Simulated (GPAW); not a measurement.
# MnPd (Pm-3m) in GPAW: a series of runs

One crystal, MnPd, is run at these levels: LDA+U; tasks: single point.

All numbers are computed with GPAW 26.7.0; they aren't measurements. Logs are shortened: lines on timing, memory, paths and dates and some standing lists are left out, and cuts for length are marked. The log counts tension as positive stress, the text compression.

## Step 1: The structure

The structure is cubic, space group Pm-3m (No. 221). Conventional cell: a = 3.110 Å, b = 3.110 Å, c = 3.110 Å, α = 90.00°, β = 90.00°, γ = 90.00°. Pd (site symmetry m-3m) has 8 Mn at 2.69 Å as nearest neighbours. Mn (site symmetry m-3m) is surrounded by 8 Pd at 2.69 Å.

The cell comes from a database or a generator and needn't be the stable form of this composition.

## Step 2: Single point, LDA+U, collinear spin, ferromagnetic start

Contents of run.py:

```python
from ase.dft.bandgap import bandgap
from ase.io import read, write
from ase.units import GPa
from gpaw import GPAW, PW

atoms = read('POSCAR')
atoms.set_initial_magnetic_moments([0.0, 4.0])

calc = GPAW(mode=PW(600),
            xc='LDA',
            kpts={'size': (9, 9, 9), 'gamma': True},
            occupations={'name': 'fermi-dirac', 'width': 0.05},
            setups={'Pd': ':d,1.0'},
            nbands=29,
            convergence={'density': 1e-05, 'energy': 1e-05},
            maxiter=150,
            txt='gpaw.txt')
atoms.calc = calc
energy = atoms.get_potential_energy()
forces = atoms.get_forces()
stress = atoms.get_stress()
calc.write('gs.gpw')
write('result.traj', atoms)
print(f'Energy: {energy:.6f} eV')
print('Forces (eV/A):')
print(forces.round(4))
print('Stress (GPa):', (stress / GPa).round(3))
print('Moments:', calc.get_magnetic_moments().round(3))
print('Fermi level:', round(calc.get_fermi_level(), 4), 'eV')
print(f'Gap: {bandgap(calc)[0]:.4f} eV, direct: {bandgap(calc, direct=True)[0]:.4f} eV')
```

Contents of POSCAR:

```
MnPd
1.0
    3.1101250800      0.0000000000      0.0000000000
    0.0000000000      3.1101250800      0.0000000000
    0.0000000000      0.0000000000      3.1101250800
Pd Mn
1 1
Direct
    0.5000000000      0.5000000000      0.5000000000
    0.0000000000      0.0000000000      0.0000000000
```

Potentials or basis: the program's PAW data sets (release 1.2.1) made for this functional, pw.

Command:

```bash
$ OMP_NUM_THREADS=1 python run.py
```

gpaw.txt:

```text
__  _  _
 | _ |_)|_||  |
 |__||  | ||/\| - 26.7.0

Input parameters:
  mode=PW(ecut=600.0),
  convergence={'density': 1e-05, 'energy': 1e-05},
  kpts=MonkhorstPack(size=(9, 9, 9), gamma=True),
  maxiter=150,
  nbands=29,
  occupations=Occupations(name='fermi-dirac', width=0.05),
  setups={'Pd': ':d,1.0'},
  xc=XC(name='LDA')

Diagonalizing LCAO Hamiltonian
Converting LCAO to pw mode
   .-------.
  /|       |
 * |       |
 | |  Pd   |
 | .-------.
 |/       /
 Mn------*

Atoms  # Å, Bohr magnetons
|   | symbol |        x |        y |        z |    initial magnetic moments |
|---|--------|----------|----------|----------|-----------------------------|
| 0 |     Pd | 1.555063 | 1.555063 | 1.555063 | ( 0.0000,  0.0000,  0.0000) |
| 1 |     Mn | 0.000000 | 0.000000 | 0.000000 | ( 0.0000,  0.0000,  4.0000) |

Unit cell  # Å
| periodic |        x |        y |        z |  lengths |    angles |
|----------|----------|----------|----------|----------|-----------|
|      yes | 3.110125 | 0.000000 | 0.000000 | 3.110125 | 90.000000 |
|      yes | 0.000000 | 3.110125 | 0.000000 | 3.110125 | 90.000000 |
|      yes | 0.000000 | 0.000000 | 3.110125 | 3.110125 | 90.000000 |

Number of symmetries: 48
Symmetry operations  # r_c * U_cc + t_c -> r_c
|    | kind |            matrix            |
|----|------|------------------------------|
|  0 |  E   |  1, 0, 0,  0, 1, 0,  0, 0, 1 |
|  1 |  σ   |  1, 0, 0,  0, 1, 0,  0, 0,-1 |
|  2 |  σ   |  1, 0, 0,  0, 0, 1,  0, 1, 0 |
|  3 |  C4  |  1, 0, 0,  0, 0, 1,  0,-1, 0 |
|  4 |  C4  |  1, 0, 0,  0, 0,-1,  0, 1, 0 |
|  5 |  σ   |  1, 0, 0,  0, 0,-1,  0,-1, 0 |
|  6 |  σ   |  1, 0, 0,  0,-1, 0,  0, 0, 1 |
|  7 |  C2  |  1, 0, 0,  0,-1, 0,  0, 0,-1 |
|  8 |  σ   |  0, 1, 0,  1, 0, 0,  0, 0, 1 |
|  9 |  C2  |  0, 1, 0,  1, 0, 0,  0, 0,-1 |
| 10 |  C3  |  0, 1, 0,  0, 0, 1,  1, 0, 0 |
| 11 |  S6  |  0, 1, 0,  0, 0, 1, -1, 0, 0 |
| 12 |  S6  |  0, 1, 0,  0, 0,-1,  1, 0, 0 |
| 13 |  C3  |  0, 1, 0,  0, 0,-1, -1, 0, 0 |
| 14 |  C4  |  0, 1, 0, -1, 0, 0,  0, 0, 1 |
| 15 |  S4  |  0, 1, 0, -1, 0, 0,  0, 0,-1 |
| 16 |  C3  |  0, 0, 1,  1, 0, 0,  0, 1, 0 |
| 17 |  S6  |  0, 0, 1,  1, 0, 0,  0,-1, 0 |
| 18 |  σ   |  0, 0, 1,  0, 1, 0,  1, 0, 0 |
| 19 |  C4  |  0, 0, 1,  0, 1, 0, -1, 0, 0 |
| 20 |  C2  |  0, 0, 1,  0,-1, 0,  1, 0, 0 |
| 21 |  S4  |  0, 0, 1,  0,-1, 0, -1, 0, 0 |
| 22 |  S6  |  0, 0, 1, -1, 0, 0,  0, 1, 0 |
| 23 |  C3  |  0, 0, 1, -1, 0, 0,  0,-1, 0 |
| 24 |  S6  |  0, 0,-1,  1, 0, 0,  0, 1, 0 |
| 25 |  C3  |  0, 0,-1,  1, 0, 0,  0,-1, 0 |
| 26 |  C4  |  0, 0,-1,  0, 1, 0,  1, 0, 0 |
| 27 |  σ   |  0, 0,-1,  0, 1, 0, -1, 0, 0 |
| 28 |  S4  |  0, 0,-1,  0,-1, 0,  1, 0, 0 |
| 29 |  C2  |  0, 0,-1,  0,-1, 0, -1, 0, 0 |
| 30 |  C3  |  0, 0,-1, -1, 0, 0,  0, 1, 0 |
| 31 |  S6  |  0, 0,-1, -1, 0, 0,  0,-1, 0 |
| 32 |  C4  |  0,-1, 0,  1, 0, 0,  0, 0, 1 |
| 33 |  S4  |  0,-1, 0,  1, 0, 0,  0, 0,-1 |
| 34 |  S6  |  0,-1, 0,  0, 0, 1,  1, 0, 0 |
| 35 |  C3  |  0,-1, 0,  0, 0, 1, -1, 0, 0 |
| 36 |  C3  |  0,-1, 0,  0, 0,-1,  1, 0, 0 |
| 37 |  S6  |  0,-1, 0,  0, 0,-1, -1, 0, 0 |
| 38 |  σ   |  0,-1, 0, -1, 0, 0,  0, 0, 1 |
| 39 |  C2  |  0,-1, 0, -1, 0, 0,  0, 0,-1 |
| 40 |  σ   | -1, 0, 0,  0, 1, 0,  0, 0, 1 |
| 41 |  C2  | -1, 0, 0,  0, 1, 0,  0, 0,-1 |
| 42 |  C2  | -1, 0, 0,  0, 0, 1,  0, 1, 0 |
| 43 |  S4  | -1, 0, 0,  0, 0, 1,  0,-1, 0 |
| 44 |  S4  | -1, 0, 0,  0, 0,-1,  0, 1, 0 |
| 45 |  C2  | -1, 0, 0,  0, 0,-1,  0,-1, 0 |
| 46 |  C2  | -1, 0, 0,  0,-1, 0,  0, 0, 1 |
| 47 |  i   | -1, 0, 0,  0,-1, 0,  0, 0,-1 |

BZ-sampling:
  Number of BZ points: 729
  Number of IBZ points: 35

  Monkhorst-Pack size: [9, 9, 9]
  Monkhorst-Pack shift: [0, 0, 0]

K-points  # in reciprocal-cell coordinates
|     |                                coordinates |     weight |
|-----|--------------------------------------------|------------|
|   0 | (  0.00000000,   0.00000000,   0.00000000) | 0.00137174 |
|   1 | (  0.11111111,   0.00000000,   0.00000000) | 0.00823045 |
|   2 | (  0.11111111,   0.11111111,   0.00000000) | 0.01646091 |
|   3 | (  0.11111111,   0.11111111,   0.11111111) | 0.01097394 |
|   4 | (  0.22222222,   0.00000000,   0.00000000) | 0.00823045 |
|   5 | (  0.22222222,   0.11111111,   0.00000000) | 0.03292181 |
|   6 | (  0.22222222,   0.11111111,   0.11111111) | 0.03292181 |
|   7 | (  0.22222222,   0.22222222,   0.00000000) | 0.01646091 |
|   8 | (  0.22222222,   0.22222222,   0.11111111) | 0.03292181 |
|   9 | (  0.22222222,   0.22222222,   0.22222222) | 0.01097394 |
| ... |                                            |            |
|  34 | (  0.44444444,   0.44444444,   0.44444444) | 0.01097394 |

Plane wave coefficients: 1021
Cutoff: 600.0 eV

Spin-components: 2 (collinear spins)
Bands:           29
Projectors:      12
Spin-degeneracy: 1
Datatype:        complex128

Parallelization:
  kpt:    1
  domain: 1
  band:   1

Density:
  Valence electrons: 31.0
  Components: 2
  Grid points: [18 18 18]
  Charge: 0.0  # |e|

Potential:
  Grid points: [18 18 18]

species:
  Pd:
    name:    Palladium
    Z:       46.0
    valence: 16
    core:    30
    charge:  0.0  # [|e|]
    Hubbard: {U: 1.0,  # eV
              l: 2,
              scale: True}
    compensation charges:
      type: gauss
      rc: 0.38  # [Å]
      lmax: 2
    cutoffs:
      filter: 2.38  # [Å]
      core: 2.28  # [Å]
    projectors
    | kind |    occ | energy [eV] | rcut [Å] |
    |------|--------|-------------|----------|
    |   5s |  0.000 |      -3.604 |    1.228 |
    |   4p |  6.000 |     -51.371 |    1.360 |
    |   5p |  0.000 |      -0.356 |    1.360 |
    |   4d | 10.000 |      -4.308 |    1.228 |
    |    s |        |      23.607 |    1.228 |
    |    d |        |      22.904 |    1.228 |

    Using partial waves for Pd as LCAO basis

  Mn:
    name:    Manganese
    Z:       25.0
    valence: 15
    core:    10
    charge:  0.0  # [|e|]
    compensation charges:
      type: gauss
      rc: 0.38  # [Å]
      lmax: 2
    cutoffs:
      filter: 2.14  # [Å]
      core: 0.86  # [Å]
    projectors
    | kind |    occ | energy [eV] | rcut [Å] |
    |------|--------|-------------|----------|
    |   3s |  2.000 |     -85.387 |    1.275 |
    |   4s |  2.000 |      -5.282 |    1.275 |
    |   3p |  6.000 |     -54.493 |    1.281 |
    |   4p |  0.000 |      -1.471 |    1.281 |
    |   3d |  5.000 |      -7.009 |    1.138 |
    |    d |        |      20.203 |    1.138 |

    Using partial waves for Mn as LCAO basis

Reference energy: -168553.550072  # eV

eigensolver:
  PPCG
  Converge bands: occupied
  niter=2

density mixing:
  MSR1-Mixer
  Pratt-step length: 0.05
  Maximum mixing coefficient: 0.75
  Old densities: 10
  SVD Regularization: 0.005
  Good broyden scale: 1.0
  Trust region scale: 1.0
  Backstep threshold: 4.0
  History deletion threshold: 6.0
  Fourier metric: weight=20.0, sigma=0.015

occupation numbers:
  Fermi-Dirac:
    width: 0.0500  # eV

poisson solver:
  ecut: 4800.0  # eV

xc functional:
  name: None

convergence criteria:
- Maximum integral of absolute [dens]ity change: 1e-05 electrons / valence electron
- Maximum [total energy] change in last 3 cyles: 1e-05 eV / valence electron
- Maximum integral of absolute [eigenst]ate change: 4e-08 eV^2 / valence electron
maximum number of iterations: 150

SCF iterations
|iter     | |      energy | eigst |  dens |  magmom |
|---------|-|-------------|-------|-------|---------|
|iter:   1| |  -20.568543 | +0.14 |       |  +4.0037|
|iter:   2| |  -16.318455 | -1.74 | -0.58 |  +3.9339|
|iter:   3| |  -15.751756 | -2.36 | -1.05 |  +3.9768|
|iter:   4| |  -15.478910 | -2.05 | -1.26 |  +4.0691|
|iter:   5| |  -15.446887 | -3.36 | -1.58 |  +4.1064|
|iter:   6| |  -15.428177 | -3.63 | -1.70 |  +4.1754|
|iter:   7| |  -15.431997 | -3.71 | -1.88 |  +4.2869|
|iter:   8| |  -15.430039 | -4.54 | -2.24 |  +4.3159|
|iter:   9| |  -15.430071 | -6.21 | -2.88 |  +4.3080|
|iter:  10| |  -15.430058c| -6.02 | -2.98 |  +4.3071|
|iter:  11| |  -15.430043c| -7.65c| -3.41 |  +4.3091|
|iter:  12| |  -15.430018c| -7.29 | -3.58 |  +4.3139|
|iter:  13| |  -15.430018c| -8.05c| -4.49 |  +4.3139|
|iter:  14| |  -15.430019c| -7.87c| -4.76 |  +4.3138|
|iter:  15| |  -15.430019c| -9.12c| -5.62c|  +4.3138|

Converged in 15 steps
Energy contributions relative to reference atoms: (reference = -168553.550072)

Energy contributions:
  Kinetic:           2.472985
  Coulomb:          -5.555761
  Zero:             -0.080034
  External:          0.000000
  Xc:              -12.259685
  Entropy:          -0.015048
  Spinorbit:         0.000000
  ----------------------------
  Free energy:     -15.437543
  Extrapolated:    -15.430019

dipole moment: (-7.000848, -7.000848, -7.000848)  # |e|*Ang

Total magnetic moment: (0.000000, 0.000000, 4.313791)

Local magnetic moments
|        x |        y |        z |
|----------|----------|----------|
| 0.000000 | 0.000000 | 0.351727 |  # Pd   0
| 0.000000 | 0.000000 | 3.718765 |  # Mn   1

Fermi level: 8.352
Eigenvalues  # (at kpt = [0.000, 0.000, 0.000])
| band index |      eig [eV] | occ [0-1] |      eig [eV] | occ [0-1] |
|------------|---------------|-----------|---------------|-----------|
|          0 |       -71.990 |     1.000 |       -67.984 |     1.000 |
|        ... |               |           |               |           |
|          8 |         2.899 |     1.000 |         3.717 |     1.000 |
|          9 |         2.899 |     1.000 |         3.717 |     1.000 |
|         10 |         5.033 |     1.000 |         5.861 |     1.000 |
|         11 |         5.033 |     1.000 |         5.861 |     1.000 |
|         12 |         5.033 |     1.000 |         5.861 |     1.000 |
|         13 |         6.616 |     1.000 |         9.343 |     0.000 |
|         14 |         6.616 |     1.000 |         9.343 |     0.000 |
|         15 |         7.598 |     1.000 |        10.506 |     0.000 |
|         16 |         7.598 |     1.000 |        10.506 |     0.000 |
|         17 |         7.598 |     1.000 |        10.506 |     0.000 |
|         18 |        15.985 |     0.000 |        16.653 |     0.000 |
|         19 |        15.985 |     0.000 |        16.653 |     0.000 |
|         20 |        15.985 |     0.000 |        16.653 |     0.000 |
|         21 |        22.625 |     0.000 |        23.921 |     0.000 |
|         22 |        22.625 |     0.000 |        23.921 |     0.000 |
|        ... |               |           |               |           |
|         28 |        34.147 |     0.000 |        34.630 |     0.000 |

No gap
No difference between direct/indirect transitions

Forces  # eV/Ang
|        x |       y |       z |
|----------|---------|---------|
| -0.00000 | 0.00000 | 0.00000 |  # Pd   0
|  0.00000 | 0.00000 | 0.00000 |  # Mn   1

Stress tensor  # eV/Ang^3
|        x |        y |        z |
|----------|----------|----------|
| 0.072562 | 0.000000 | 0.000000 |
| 0.000000 | 0.072562 | 0.000000 |
| 0.000000 | 0.000000 | 0.072562 |

# Writing to gs.gpw (mode='')
```

It took 45 s on 1 thread of Arm Neoverse V2, shared host; peak memory 0.18 GiB.

Results:

```
Free energy            : -15.4375 eV
Pressure               : -11.6 GPa
Band gap on the k mesh : none (metal or under the smearing width)
Net moment             : 4.31 μB per cell
Site moments           : Pd +0.35; Mn +3.72 μB
```

Caveat: the U is typed as a test and isn't derived for this compound. The state reached can hang on the start; a lower one may exist.

[end of part 1 of 2]
